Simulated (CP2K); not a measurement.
# SiC (Moissanite 3C) in CP2K: convergence with k mesh

Input of the first run (k mesh 3 × 3 × 3); the others differ in this setting and in those tied to it:

sic_converge.inp

```
&GLOBAL
  PROJECT sic_converge
  RUN_TYPE ENERGY_FORCE
  PRINT_LEVEL LOW
&END GLOBAL
&FORCE_EVAL
  METHOD QS
  STRESS_TENSOR ANALYTICAL
  &DFT
    BASIS_SET_FILE_NAME BASIS_pob
    POTENTIAL_FILE_NAME POTENTIAL_UZH
    &MGRID
      CUTOFF 500
      REL_CUTOFF 60
      NGRIDS 4
    &END MGRID
    &QS
      METHOD GAPW
      EPS_DEFAULT 1.0E-10
    &END QS
    &KPOINTS
      SCHEME MONKHORST-PACK 3 3 3
      GAMMA_CENTERED T
      SYMMETRY T
      SYMMETRY_BACKEND SPGLIB
    &END KPOINTS
    &SCF
      SCF_GUESS ATOMIC
      EPS_SCF 1.0E-6
      MAX_SCF 100
      ADDED_MOS 10
      CHOLESKY OFF
      EPS_EIGVAL 1.0E-7
      &DIAGONALIZATION ON
        ALGORITHM STANDARD
      &END DIAGONALIZATION
      &MIXING ON
        METHOD BROYDEN_MIXING
        ALPHA 0.4
        BETA 1.5
        NBUFFER 8
      &END MIXING
      &SMEAR ON
        METHOD FERMI_DIRAC
        ELECTRONIC_TEMPERATURE 300.56
      &END SMEAR
    &END SCF
    &XC
      &XC_FUNCTIONAL PBE
      &END XC_FUNCTIONAL
    &END XC
    &PRINT
      &KPOINTS ON
      &END KPOINTS
      &MULLIKEN ON
      &END MULLIKEN
      &MO ON
        ENERGIES T
        OCCUPATION_NUMBERS T
        &EACH
          QS_SCF 0
        &END EACH
        ADD_LAST NUMERIC
      &END MO
    &END PRINT
  &END DFT
  &SUBSYS
    &CELL
      ABC 3.0815713524 3.0815713524 3.0815713524
      ALPHA_BETA_GAMMA 60.0000000002 59.9999999998 60.0000000004
      PERIODIC XYZ
    &END CELL
    &COORD
      Si  0.0000000000 0.0000000000 0.0000000000
      C   4.6223570286 2.6687190748 1.8870693548
    &END COORD
    &KIND Si
      BASIS_SET pob-DZVP-rev2
      POTENTIAL ALL
      LEBEDEV_GRID 110
      RADIAL_GRID 80
    &END KIND
    &KIND C
      BASIS_SET pob-DZVP-rev2
      POTENTIAL ALL
      LEBEDEV_GRID 110
      RADIAL_GRID 80
    &END KIND
    &PRINT
      &ATOMIC_COORDINATES ON
      &END ATOMIC_COORDINATES
      &CELL ON
      &END CELL
    &END PRINT
  &END SUBSYS
  &PRINT
    &FORCES ON
    &END FORCES
    &STRESS_TENSOR ON
    &END STRESS_TENSOR
  &END PRINT
&END FORCE_EVAL
```

Potentials or basis: all electrons (GAPW); pob-DZVP-rev2 basis.

Command:

```console
$ OMP_NUM_THREADS=1 cp2k.psmp -i sic_converge.inp -o sic_converge.out
```

Hardware: 1 thread of Arm Neoverse V2, on a shared host.

**Question.** The values tried are 3 × 3 × 3, 4 × 4 × 4, 5 × 5 × 5, 6 × 6 × 6, 7 × 7 × 7, 9 × 9 × 9, 10 × 10 × 10, 13 × 13 × 13, loosest first. From which on does the energy stay within 1 meV/atom of the tightest run that finished?

**Answer.** From 9 × 9 × 9 on.

```
      k mesh  energy less the tightest run, at zero smearing (meV/atom)  pressure (GPa)  gap on the mesh (eV)  SCF cycles  CPU time (s)  peak memory (GiB)
   3 × 3 × 3                                                     246.18            8.54                 2.641          16            14               0.21
   4 × 4 × 4                                                      60.09            6.92                 1.458          16            14               0.22
   5 × 5 × 5                                                      16.36            6.53                 1.960          16            14               0.22
   6 × 6 × 6                                                       4.84            6.42                 1.498          16            15               0.22
   7 × 7 × 7                                                       1.53            6.38                 1.744          16            16               0.21
   9 × 9 × 9                                                       0.17            6.36                 1.650          16            19               0.22
10 × 10 × 10                                                       0.06            6.36                 1.503          16            21               0.22
13 × 13 × 13                                                       0.00            6.35                 1.574          16            29               0.22
```

Against the tightest run, the pressure stays within 0.1 GPa from 6 × 6 × 6 on. Not settled before the last step: the gap on the mesh (to 0.01 eV). Meshes of other sizes hit other points, so gaps and Fermi surfaces needn't settle smoothly. The tightest run that finished is the yardstick and may itself not be fully converged.

Caveat, for the tightest run too: an odd mesh through Γ misses points on the zone boundary, where band edges often lie; the basis of atomic orbitals isn't converged, which shifts pressures, moduli and gaps.
